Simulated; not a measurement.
SiO2:

```
Si O
1.0
     4.91656    0.00000    0.00000
    -2.45828    4.25786    0.00000
     0.00000    0.00000    5.43163
Si O
3 6
Direct
  0.46880 0.00000 0.66667
  0.53120 0.53120 0.00000
  0.00000 0.46880 0.33333
  0.73144 0.14454 0.45218
  0.85546 0.58690 0.11885
  0.41310 0.26856 0.78551
  0.26856 0.41310 0.21449
  0.58690 0.85546 0.88115
  0.14454 0.73144 0.54782
```

The cell comes from a database or a generator and needn't be the stable form of this composition.

* Program: an electronic-structure code
* Task: single point
* Functional: PBE
* Potentials or basis: built-in PAW
* Cutoff: 420 eV (not typed: the program's choice for these potentials)
* k mesh: 6 × 6 × 5
* Occupations: fermi-dirac, width 0.05 eV
* Spin: no spin polarisation

On this cell: pressure 5.6 GPa; largest force 0.284 eV/Å; band gap on the k mesh 5.95 eV, indirect (least direct gap 6.25 eV).

The same run follows on a disturbed copy (atoms moved at random, drawn with an rms of 0.05 Å):

```xyz
9
Lattice="4.9166 0.0000 0.0000 -2.4583 4.2579 0.0000 0.0000 0.0000 5.4316" Properties=species:S:1:pos:R:3 pbc="T T T"
Si    2.2732    0.0035    3.5760
Si    1.3486    2.2648    0.0472
Si   -1.1602    1.9657    1.7911
O     3.2293    0.6210    2.4692
O     2.8115    2.4870    0.6761
O     1.3606    1.0984    4.2637
O     0.3253    1.7765    1.1695
O     0.7752    3.6944    4.7693
O    -1.0632    3.1614    3.0314
```

Task: What does the disturbed cell give?

Result: The energy moves by +78.7 meV/atom; pressure 7.3 GPa; largest force 6.687 eV/Å; band gap on the k mesh 5.61 eV, indirect (least direct gap 5.81 eV).

Forces in eV/Å, atoms in the order of the input:
```
Si   2.496  1.390  2.817
Si  -1.177  0.831 -3.358
Si   2.017  1.071  3.061
O    0.896  0.312 -1.205
O   -1.423  0.997 -1.713
O   -0.861  2.505  1.683
O   -0.362 -0.408  0.866
O    1.334 -1.806  1.352
O   -2.920 -4.891 -3.503
```

Stress tensor (GPa, compression positive):
```
11.86  4.05  1.23
 4.05  4.49 -2.01
 1.23 -2.01  5.61
```

Caveats: odd divisions of the mesh miss points on the zone boundary, where band edges often lie, so the gap on the mesh can be too wide.

A k mesh can miss the band edges.

Cost: of two timed runs behind this (PBE single point; inputs of 9 atoms), the shorter needed 3.1 s of wall time and the longer 9.5 s, on 4 threads of Arm Neoverse V1. Launch command: `dft run input.yaml --threads 4 --pin off --max-ram 11264MiB --backend cpu --events-out ev --progress --plain --runs-dir out`. The hosts were shared, so the times are rough. The program was a development build.
